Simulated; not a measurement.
YGa$_{2}$, DFT, LDA, all-electron PAW with datasets made for the crystal, scalar-relativistic, run on 1 thread of Arm Neoverse V2 on a shared host.

The cell comes from COD entry 1523309, which wasn't checked; take it as a given geometry.

Command: `dft run input.yaml --threads 1 --pin off --max-ram 4096MiB --backend cpu --events-out ev --progress --plain --runs-dir out`

```yaml
crystal:
  lattice:
    - [4.2109987116, 0.0, 0.0]
    - [-2.1054993558, 3.6468318596, 0.0]
    - [0.0, 0.0, 4.112]
  atoms:
    - { symbol: "Y", position: [0.0, 0.0, 0.0] }
    - { symbol: Ga, position: [0.3333333333, 0.6666666667, 0.5] }
    - { symbol: Ga, position: [0.6666666667, 0.3333333333, 0.5] }
kpoints:
  mp_grid: { grid: [11, 11, 10] }
  band_path:
    path:
      - [0.0, 0.0, 0.0]
      - [0.5, 0.0, 0.0]
      - [0.3333333333, 0.3333333333, 0.0]
      - [0.0, 0.0, 0.0]
      - [0.0, 0.0, 0.5]
      - [0.5, 0.0, 0.5]
      - [0.3333333333, 0.3333333333, 0.5]
      - [0.0, 0.0, 0.5]
      - [0.5, 0.0, 0.5]
    npoints: 8
scf:
  occupations: { method: fermi_dirac, width: 0.03 }
hamiltonian:
  xc: lda
  pseudopotentials: { kind: all_electron, datasets: crystal }
output:
  forces: true
  stress: true
  eigenvalues: true
  efg: { contact_densities: true }
```

Task: How large is the problem that the program sets up?

Result: 96 irreducible k-points, 737 plane waves at Γ, 23 bands.

Task: Estimate the wall time and the peak memory.

Result: 30 s of wall time for 8 SCF iterations, with a peak of 0.64 GiB. Times on shared machines scatter by tens of per cent.

Task: And the same cell and mesh by full-potential LAPW, asked for forces, stress, eigenvalues, populations, dos and the same band path, on the same hardware?

Result: 110 s, peak memory 0.75 GiB.

Task: And the same cell and mesh by PAW (frozen-core files), asked for forces, stress, eigenvalues, efg, populations, bader, dos, write_density, write_potential, elf and the same band path, on the same hardware?

Result: 28 s, peak memory 0.45 GiB.
